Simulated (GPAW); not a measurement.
# PtSeS (P3m1) in GPAW: convergence with smearing function

Aim: find how far smearing function must go before the results for PtSeS settle, at PBE. This setting moves, with any that are tied to it; all else stays.

Everything below comes from runs of GPAW 26.7.0. Logs are shortened: lines on timing, memory, paths and dates and some standing lists are left out, and cuts for length are marked. The log counts tension as positive stress, the text compression.

## 1. Starting point

Symmetry: P3m1, No. 156, trigonal system. The conventional cell has a = 3.682 Å, b = 3.682 Å, c = 5.426 Å, α = 90.00°, β = 90.00°, γ = 120.00°. Pt (site symmetry 3m) has 3 S at 2.44 Å and 3 Se at 2.51 Å as nearest neighbours. Around Se (site symmetry 3m) lie 3 Pt at 2.51 Å. Around S (site symmetry 3m) lie 3 Pt at 2.44 Å.

The cell comes from a database or a generator and needn't be the stable form of this composition.

## 2. With smearing function fermi-dirac

run.py

```python
from ase.dft.bandgap import bandgap
from ase.io import read, write
from ase.units import GPa
from gpaw import GPAW, PW

atoms = read('PtSeS.xyz')

calc = GPAW(mode=PW(600),
            xc='PBE',
            kpts={'size': (6, 6, 4), 'gamma': True},
            occupations={'name': 'fermi-dirac', 'width': 0.1},
            nbands=26,
            convergence={'density': 1e-05, 'energy': 1e-05},
            maxiter=100,
            txt='gpaw.txt')
atoms.calc = calc
energy = atoms.get_potential_energy()
forces = atoms.get_forces()
stress = atoms.get_stress()
calc.write('gs.gpw')
write('result.traj', atoms)
print(f'Energy: {energy:.6f} eV')
print('Forces (eV/A):')
print(forces.round(4))
print('Stress (GPa):', (stress / GPa).round(3))
print('Fermi level:', round(calc.get_fermi_level(), 4), 'eV')
print(f'Gap: {bandgap(calc)[0]:.4f} eV, direct: {bandgap(calc, direct=True)[0]:.4f} eV')
```

PtSeS.xyz

```xyz
3
Lattice="3.6824833998 0.0000000000 0.0000000000 -1.8412416999 3.1891241733 0.0000000000 0.0000000000 0.0000000000 5.4263800000" Properties=species:S:1:pos:R:3 pbc="T T T"
Pt    -0.0000000002      2.1260827823      0.0437854602
Se     0.0000000000      0.0000000000      4.1331108546
S      1.8412417001      1.0630413910      1.2494836852
```

Potentials or basis: GPAW PAW data sets (gpaw-data 1.2.1), pw.

Launch:

```bash
$ OMP_NUM_THREADS=1 python run.py
```

gpaw.txt:

```text
__  _  _
 | _ |_)|_||  |
 |__||  | ||/\| - 26.7.0

Input parameters:
  mode=PW(ecut=600.0),
  convergence={'density': 1e-05, 'energy': 1e-05},
  kpts=MonkhorstPack(size=(6, 6, 4), gamma=True),
  maxiter=100,
  nbands=26,
  occupations=Occupations(name='fermi-dirac', width=0.1),
  xc=XC(name='PBE')

Diagonalizing LCAO Hamiltonian
Converting LCAO to pw mode

       Se

            S
        Pt

Atoms  # Å, Bohr magnetons
|   | symbol |         x |        y |        z |    initial magnetic moments |
|---|--------|-----------|----------|----------|-----------------------------|
| 0 |     Pt | -0.000000 | 2.126083 | 0.043785 | ( 0.0000,  0.0000,  0.0000) |
| 1 |     Se |  0.000000 | 0.000000 | 4.133111 | ( 0.0000,  0.0000,  0.0000) |
| 2 |      S |  1.841242 | 1.063041 | 1.249484 | ( 0.0000,  0.0000,  0.0000) |

Unit cell  # Å
| periodic |         x |        y |        z |  lengths |     angles |
|----------|-----------|----------|----------|----------|------------|
|      yes |  3.682483 | 0.000000 | 0.000000 | 3.682483 |  90.000000 |
|      yes | -1.841242 | 3.189124 | 0.000000 | 3.682483 |  90.000000 |
|      yes |  0.000000 | 0.000000 | 5.426380 | 5.426380 | 120.000000 |

Number of symmetries: 6
Symmetry operations  # r_c * U_cc + t_c -> r_c
|   | kind |            matrix            |
|---|------|------------------------------|
| 0 |  σ   |  1, 1, 0,  0,-1, 0,  0, 0, 1 |
| 1 |  E   |  1, 0, 0,  0, 1, 0,  0, 0, 1 |
| 2 |  C3  |  0, 1, 0, -1,-1, 0,  0, 0, 1 |
| 3 |  σ   |  0,-1, 0, -1, 0, 0,  0, 0, 1 |
| 4 |  σ   | -1, 0, 0,  1, 1, 0,  0, 0, 1 |
| 5 |  C3  | -1,-1, 0,  1, 0, 0,  0, 0, 1 |

BZ-sampling:
  Number of BZ points: 144
  Number of IBZ points: 24

  Monkhorst-Pack size: [6, 6, 4]
  Monkhorst-Pack shift: [0.08333333333333333, 0.08333333333333333, 0.125]

K-points  # in reciprocal-cell coordinates
|     |                                coordinates |     weight |
|-----|--------------------------------------------|------------|
|   0 | (  0.00000000,   0.00000000,   0.00000000) | 0.00694444 |
|   1 | (  0.00000000,   0.00000000,   0.25000000) | 0.01388889 |
|   2 | (  0.00000000,   0.00000000,   0.50000000) | 0.00694444 |
|   3 | (  0.16666667,   0.00000000,  -0.25000000) | 0.04166667 |
|   4 | (  0.16666667,   0.00000000,   0.00000000) | 0.04166667 |
|   5 | (  0.16666667,   0.00000000,   0.25000000) | 0.04166667 |
|   6 | (  0.16666667,   0.00000000,   0.50000000) | 0.04166667 |
|   7 | (  0.33333333,  -0.16666667,   0.00000000) | 0.04166667 |
|   8 | (  0.33333333,  -0.16666667,   0.25000000) | 0.08333333 |
|   9 | (  0.33333333,  -0.16666667,   0.50000000) | 0.04166667 |
| ... |                                            |            |
|  23 | (  0.50000000,   0.50000000,   0.50000000) | 0.02083333 |

Plane wave coefficients: 2151
Cutoff: 600.0 eV

Spin-components: 1 (collinear spins)
Bands:           26
Projectors:      16
Spin-degeneracy: 2
Datatype:        complex128

Parallelization:
  kpt:    1
  domain: 1
  band:   1

Density:
  Valence electrons: 28.0
  Components: 1
  Grid points: [21 21 32]
  Charge: 0.0  # |e|

Potential:
  Grid points: [21 21 32]

species:
  Pt:
    name:    Platinum
    Z:       78.0
    valence: 16
    core:    62
    charge:  0.0  # [|e|]
    compensation charges:
      type: gauss
      rc: 0.41  # [Å]
      lmax: 2
    cutoffs:
      filter: 2.26  # [Å]
      core: 2.26  # [Å]
    projectors
    | kind |    occ | energy [eV] | rcut [Å] |
    |------|--------|-------------|----------|
    |   6s |  1.000 |      -5.628 |    1.307 |
    |   5p |  6.000 |     -56.051 |    1.371 |
    |   6p |  0.000 |      -0.845 |    1.371 |
    |   5d |  9.000 |      -6.153 |    1.307 |
    |    s |        |      21.583 |    1.307 |
    |    d |        |      21.058 |    1.307 |

    Using partial waves for Pt as LCAO basis

  Se:
    name:    Selenium
    Z:       34.0
    valence: 6
    core:    28
    charge:  0.0  # [|e|]
    compensation charges:
      type: gauss
      rc: 0.27  # [Å]
      lmax: 2
    cutoffs:
      filter: 1.77  # [Å]
      core: 2.67  # [Å]
    projectors
    | kind |    occ | energy [eV] | rcut [Å] |
    |------|--------|-------------|----------|
    |   4s |  2.000 |     -17.277 |    0.847 |
    |   4p |  4.000 |      -6.512 |    1.005 |
    |    s |        |       9.935 |    0.847 |
    |    p |        |      20.699 |    1.005 |
    |    d |        |       0.000 |    0.847 |

    Using partial waves for Se as LCAO basis

  S:
    name:    Sulfur
    Z:       16.0
    valence: 6
    core:    10
    charge:  0.0  # [|e|]
    compensation charges:
      type: gauss
      rc: 0.24  # [Å]
      lmax: 2
    cutoffs:
      filter: 1.77  # [Å]
      core: 1.66  # [Å]
    projectors
    | kind |    occ | energy [eV] | rcut [Å] |
    |------|--------|-------------|----------|
    |   3s |  2.000 |     -17.254 |    0.974 |
    |   3p |  4.000 |      -7.008 |    0.979 |
    |    s |        |       9.957 |    0.974 |
    |    p |        |      20.203 |    0.979 |
    |    d |        |       0.000 |    0.900 |

    Using partial waves for S as LCAO basis

Reference energy: -577336.514796  # eV

eigensolver:
  PPCG
  Converge bands: occupied
  niter=2

density mixing:
  MSR1-Mixer
  Pratt-step length: 0.05
  Maximum mixing coefficient: 0.75
  Old densities: 10
  SVD Regularization: 0.005
  Good broyden scale: 1.0
  Trust region scale: 1.0
  Backstep threshold: 4.0
  History deletion threshold: 6.0
  Fourier metric: weight=20.0, sigma=0.015

occupation numbers:
  Fermi-Dirac:
    width: 0.1000  # eV

poisson solver:
  ecut: 4800.0  # eV

xc functional:
  name: PBE with 2 nearest neighbor stencil

convergence criteria:
- Maximum integral of absolute [dens]ity change: 1e-05 electrons / valence electron
- Maximum [total energy] change in last 3 cyles: 1e-05 eV / valence electron
- Maximum integral of absolute [eigenst]ate change: 4e-08 eV^2 / valence electron
maximum number of iterations: 100

SCF iterations
|iter     | |      energy | eigst |  dens |
|---------|-|-------------|-------|-------|
|iter:   1| |  -16.267721 | +0.19 |       |
|iter:   2| |  -15.819145 | -1.81 | -1.08 |
|iter:   3| |  -15.120920 | -1.74 | -1.16 |
|iter:   4| |  -15.098262 | -3.02 | -1.57 |
|iter:   5| |  -15.089063 | -3.27 | -1.80 |
|iter:   6| |  -15.082291 | -3.67 | -2.11 |
|iter:   7| |  -15.082280 | -4.74 | -2.77 |
|iter:   8| |  -15.082322c| -5.23 | -3.26 |
|iter:   9| |  -15.082328c| -6.71 | -3.98 |
|iter:  10| |  -15.082329c| -7.97c| -4.63 |
|iter:  11| |  -15.082329c| -7.78c| -5.06c|

Converged in 11 steps
Energy contributions relative to reference atoms: (reference = -577336.514796)

Energy contributions:
  Kinetic:          -2.458232
  Coulomb:          -0.979175
  Zero:             -0.373418
  External:          0.000000
  Xc:              -11.268785
  Entropy:          -0.005438
  Spinorbit:         0.000000
  ----------------------------
  Free energy:     -15.085048
  Extrapolated:    -15.082329

dipole moment: (-7.578391, -11.271864, -17.693090)  # |e|*Ang

Fermi level: 6.665
Eigenvalues  # (at kpt = [0.000, 0.000, 0.000])
| band index |      eig [eV] | occ [0-2] |
|------------|---------------|-----------|
|          0 |       -47.043 |     2.000 |
|        ... |               |           |
|          6 |         0.518 |     2.000 |
|          7 |         0.518 |     2.000 |
|          8 |         2.933 |     2.000 |
|          9 |         2.933 |     2.000 |
|         10 |         4.393 |     2.000 |
|         11 |         5.604 |     2.000 |
[... 8 lines left out ...]
|         20 |        17.806 |     0.000 |
|         21 |        18.747 |     0.000 |
|        ... |               |           |
|         25 |        19.480 |     0.000 |

Gap: 0.445 eV
Transition (v -> c):
  (s=0, k=0, n=13, [0.00, 0.00, 0.00]) -> (s=0, k=14, n=14, [0.33, 0.33, 0.00])
Direct/indirect transitions are different
Direct gap: 1.204 eV
Transition at: (s=0, k=3, n=13, [0.17, 0.00, -0.25])

Forces  # eV/Ang
|        x |        y |        z |
|----------|----------|----------|
|  0.00000 |  0.00000 | -0.01988 |  # Pt   0
|  0.00000 |  0.00000 |  0.15268 |  # Se   1
| -0.00000 | -0.00000 | -0.13277 |  # S    2

Stress tensor  # eV/Ang^3
|         x |        y |        z |
|-----------|----------|----------|
|  0.003160 | 0.000000 | 0.000000 |
| -0.000000 | 0.003160 | 0.000000 |
|  0.000000 | 0.000000 | 0.001891 |

# Writing to gs.gpw (mode='')
```

Wall time 28 s (1 thread of Arm Neoverse V1, shared host); peak memory 0.18 GiB.

What came out:

| Property | Result |
| --- | --- |
| Free energy | -15.0850 eV |
| Pressure | -0.4 GPa |
| Largest force | 0.153 eV/Å |
| Band gap on the k mesh | 0.44 eV, indirect (least direct gap 1.20 eV) |

## 3. With smearing function gaussian

run.py: that of step 2 with these lines changed.

```diff
@@ -10,3 +10,3 @@
             kpts={'size': (6, 6, 4), 'gamma': True},
-            occupations={'name': 'fermi-dirac', 'width': 0.1},
+            occupations={'name': 'methfessel-paxton', 'order': 0, 'width': 0.1},
             nbands=26,
```

PtSeS.xyz is that of step 2.

Potentials or basis: GPAW PAW data sets (gpaw-data 1.2.1), pw.

Launch:

```bash
$ OMP_NUM_THREADS=1 python run.py
```

Wall time 27 s (1 thread of Arm Neoverse V1, shared host); peak memory 0.18 GiB.

Results (log left out):

* Free energy: -15.0838 eV
* Pressure: -0.4 GPa
* Largest force: 0.164 eV/Å
* Band gap on the k mesh: 0.44 eV, indirect (least direct gap 1.20 eV)

## 4. With smearing function marzari-vanderbilt

run.py: that of step 3 with these lines changed.

```diff
@@ -10,3 +10,3 @@
             kpts={'size': (6, 6, 4), 'gamma': True},
-            occupations={'name': 'methfessel-paxton', 'order': 0, 'width': 0.1},
+            occupations={'name': 'marzari-vanderbilt', 'width': 0.1},
             nbands=26,
```

PtSeS.xyz is that of step 3.

Launch:

```bash
$ OMP_NUM_THREADS=1 python run.py
```

Wall time 27 s (1 thread of Arm Neoverse V1, shared host); peak memory 0.18 GiB.

Results (log left out):

| Quantity | Value |
| --- | --- |
| Free energy | -15.0834 eV |
| Pressure | -0.4 GPa |
| Largest force | 0.159 eV/Å |
| Band gap on the k mesh | 0.44 eV, indirect (least direct gap 1.20 eV) |

## 5. With smearing function methfessel-paxton

run.py: that of step 4 with these lines changed.

```diff
@@ -10,3 +10,3 @@
             kpts={'size': (6, 6, 4), 'gamma': True},
-            occupations={'name': 'marzari-vanderbilt', 'width': 0.1},
+            occupations={'name': 'methfessel-paxton', 'width': 0.1, 'order': 1},
             nbands=26,
```

PtSeS.xyz is that of step 4.

Launch:

```bash
$ OMP_NUM_THREADS=1 python run.py
```

It took 27 s on 1 thread of Arm Neoverse V1, shared host; peak memory 0.18 GiB.

The run converged. Its results:

```
Free energy            : -15.0837 eV
Pressure               : -0.4 GPa
Largest force          : 0.163 eV/Å
Band gap on the k mesh : 0.44 eV, indirect (least direct gap 1.20 eV)
```

## 6. With smearing function tetrahedron-method

run.py: that of step 5 with these lines changed.

```diff
@@ -10,3 +10,3 @@
             kpts={'size': (6, 6, 4), 'gamma': True},
-            occupations={'name': 'methfessel-paxton', 'width': 0.1, 'order': 1},
+            occupations={'name': 'tetrahedron-method'},
             nbands=26,
```

PtSeS.xyz is that of step 5.

Potentials or basis: GPAW PAW data sets (gpaw-data 1.2.1), pw.

Launch:

```bash
$ OMP_NUM_THREADS=1 python run.py
```

It took 27 s on 1 thread of Arm Neoverse V1, shared host; peak memory 0.18 GiB.

The run converged. Its results:

| Property | Result |
| --- | --- |
| Free energy | -15.0838 eV |
| Pressure | -0.4 GPa |
| Largest force | 0.164 eV/Å |
| Band gap on the k mesh | 0.44 eV, indirect (least direct gap 1.20 eV) |

## 7. With smearing function improved-tetrahedron-method

run.py: that of step 6 with these lines changed.

```diff
@@ -10,3 +10,3 @@
             kpts={'size': (6, 6, 4), 'gamma': True},
-            occupations={'name': 'tetrahedron-method'},
+            occupations={'name': 'improved-tetrahedron-method'},
             nbands=26,
```

PtSeS.xyz is that of step 6.

Launch:

```bash
$ OMP_NUM_THREADS=1 python run.py
```

It took 27 s on 1 thread of Arm Neoverse V1, shared host; peak memory 0.18 GiB.

The run converged. Its results:

| Item | Value |
| --- | --- |
| Free energy | -15.0838 eV |
| Pressure | -0.4 GPa |
| Largest force | 0.164 eV/Å |
| Band gap on the k mesh | 0.44 eV, indirect (least direct gap 1.20 eV) |

## 8. With smearing function fixed

run.py: that of step 7 with these lines changed.

```diff
@@ -10,3 +10,3 @@
             kpts={'size': (6, 6, 4), 'gamma': True},
-            occupations={'name': 'improved-tetrahedron-method'},
+            occupations={'width': 0.0},
             nbands=26,
```

PtSeS.xyz is that of step 7.

Launch:

```bash
$ OMP_NUM_THREADS=1 python run.py
```

Run time: 27 s. Hardware: 1 thread of Arm Neoverse V1, shared host; peak memory 0.18 GiB.

The run converged. Its results:

| Quantity | Value |
| --- | --- |
| Free energy | -15.0838 eV |
| Pressure | -0.4 GPa |
| Largest force | 0.164 eV/Å |
| Band gap on the k mesh | 0.44 eV, indirect (least direct gap 1.20 eV) |

## 9. Summary

```csv
smearing function,"energy less the tightest run, at zero smearing (meV/atom)",largest force (eV/Å),SCF cycles,CPU time (s),peak memory (GiB)
fermi-dirac,0.50,0.153,11,28,0.18
gaussian,0.00,0.164,11,27,0.18
marzari-vanderbilt,0.14,0.159,11,27,0.18
methfessel-paxton,0.01,0.163,11,27,0.18
tetrahedron-method,0.00,0.164,11,27,0.18
improved-tetrahedron-method,0.00,0.164,11,27,0.18
fixed,0.00,0.164,11,27,0.18
```

Against the tightest run, the energy stays within 1 meV/atom from fermi-dirac on; the largest force stays within 0.005 eV/Å from gaussian on. The tightest run that finished is the yardstick and may itself not be fully converged.

Caveats: spin-orbit coupling is left out, which moves the levels of the heavy elements; this functional lacks dispersion, which binds the layers, so the pressure and a relaxed spacing across them are unreliable.
